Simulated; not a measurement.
# YbSb: constraining the magnetisation

The cell (2 atoms) is YbSb as a measured crystal structure (space group Fm-3m). Source: COD entry 1539153; the sample's temperature and pressure aren't taken into account, and it need not be the stable phase.

```
Yb Sb
1.0
     0.00000    3.04000    3.04000
     3.04000    0.00000    3.04000
     3.04000    3.04000    0.00000
Yb Sb
1 1
Direct
  0.50000 0.50000 0.50000
  0.00000 0.00000 0.00000
```

Atoms are numbered from 1 in the order listed.

The calculation used DFT, LDA, PAW, plane waves, scalar-relativistic (development build ahead of 0.2.0).

* Plane-wave cutoff: 420 eV
* k-point mesh: 8×8×8 (Γ-centred)
* Occupations: Fermi–Dirac smearing, 0.1 eV
* Valence electrons: 39

Moments by site are taken inside atomic spheres; the rest lies between them.

Spin–orbit coupling is left out, so orbital moments of the f shell are missing. A semilocal functional without U tends to delocalise d and f electrons. The cell's symmetry can hold the f shell in a filling that isn't the lowest.

Each run fixes N↑ − N↓ and starts with that moment spread in parallel over the Yb atoms; no search for lower states follows. F is the free energy per cell, and F(lowest) that of the lowest run, the runs with a free moment included. Each row is one local solution, which need not be the lowest state at that M. The run at M = 0 starts without moments and gives the spin-unpolarised solution. The cell holds one magnetic atom, so only parallel order fits; orders in a larger cell may lie lower. The program warns that the SCF threshold is loose for stress, so pressures can be off by 0.1 GPa or more.

The run at M = 0.50 μB took 2.3 s on 2 threads of Intel(R) Xeon(R) Platinum 8488C, with other jobs on the host, peak memory 0.49 GiB.

| fixed M (μB/cell) | F − F(lowest) (meV/cell) | moments of Yb1 Sb2 (μB) | pressure (GPa) |
| --- | --- | --- | --- |
| 0.00 | 0 | 0.00 0.00 | -1.1 |
| 0.13 | 1 | 0.11 0.01 | -1.1 |
| 0.25 | 3 | 0.21 0.02 | -1.1 |
| 0.38 | 10 | 0.29 0.04 | -1.1 |
| 0.50 | 21 | 0.35 0.07 | -1.0 |
| 0.63 | 40 | 0.41 0.11 | -1.0 |
| 0.75 | 66 | 0.45 0.14 | -0.9 |
| 0.88 | 105 | 0.50 0.19 | -0.8 |
| 1.00 | 166 | 0.53 0.22 | -0.8 |

The lowest fixed-moment run is the one at M = 0.00 μB (0 meV). With the constraint released: “usual moment scaled by 0.1, free total moment [Yb1 0.10 μB]” ends at 0.00 μB, 0 meV; “usual moment, free total moment [Yb1 1.00 μB]” ends at 0.00 μB, 0 meV.
